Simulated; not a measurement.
## ZrBr: do energies and stresses tell the same story?

Theory: DFT PBE+D3(BJ), scalar-relativistic, plane waves, PAW.

Settings: cutoff 420 eV, Γ-centred mesh 15×15×15 on the computed 4-atom cell, Gaussian smearing of 0.10 eV; no spin polarisation.

Relaxed cell: R-3m, a = 3.486 Å, b = 3.486 Å, c = 28.001 Å, α = 90.00°, β = 90.00°, γ = 120.00°, 4 atoms in the primitive cell. Whether it is the stable form of this composition wasn't checked.

Energies at zero smearing and pressures from the stress tensor, at volumes with shape and atoms relaxed:
| V (Å³/atom) | E − E(first) (meV/atom) | P (GPa) |
| --- | --- | --- |
| 21.614 | 0.00 | 8.33 |
| 22.351 | -31.43 | 5.44 |
| 23.088 | -50.94 | 3.13 |
| 23.825 | -61.01 | 1.32 |
| 24.562 | -63.92 | 0.01 |
| 25.299 | -61.77 | -0.87 |
| 26.035 | -56.54 | -1.35 |
| 27.018 | -47.65 | -1.47 |

Task: Check P = −dE/dV between neighbouring volumes, and get the bulk modulus from the pressures alone.

Result: With 1 eV/Å³ = 160.2 GPa:
```
middle V (Å³/atom)  −ΔE/ΔV (GPa) mean P (GPa)
            21.983         6.834         6.884
            22.720         4.242         4.284
            23.456         2.191         2.225
            24.193         0.633         0.667
            24.930        -0.468        -0.432
            25.667        -1.138        -1.111
            26.527        -1.450        -1.408
```

The two differ by 0.05 GPa at most. The mean of two end pressures misses the average over a step by about ΔV² P″/12, up to 0.05 GPa here; with that taken off 0.01 GPa remains. Around V = 24.562 Å³/atom, the two neighbours give B = −V ΔP/ΔV = 24.562 × 2.20 / 1.474 = 36.6 GPa, against B0 = 33.6 GPa from the Birch–Murnaghan fit of the energies, which describes these points poorly (B0' = 11.8).

Wall-clock times with 4 atoms in the input, where recorded: PBE+D3(BJ) single point, 1.7 min on one thread (processor not recorded); PBE+D3(BJ) fixed-volume relaxation (7 runs), 2.1 to 2.6 min each on one thread (processor not recorded); PBE+D3(BJ) cell relaxation, 3.2 min on one thread of Arm Neoverse V1. Launch command: `dft run input.yaml --threads 1 --pin off --max-ram 2560MiB --backend cpu --events-out ev --progress --plain --runs-dir out`. Each time covers all that its run computed. Some hosts were shared with other jobs. The program was a development build.
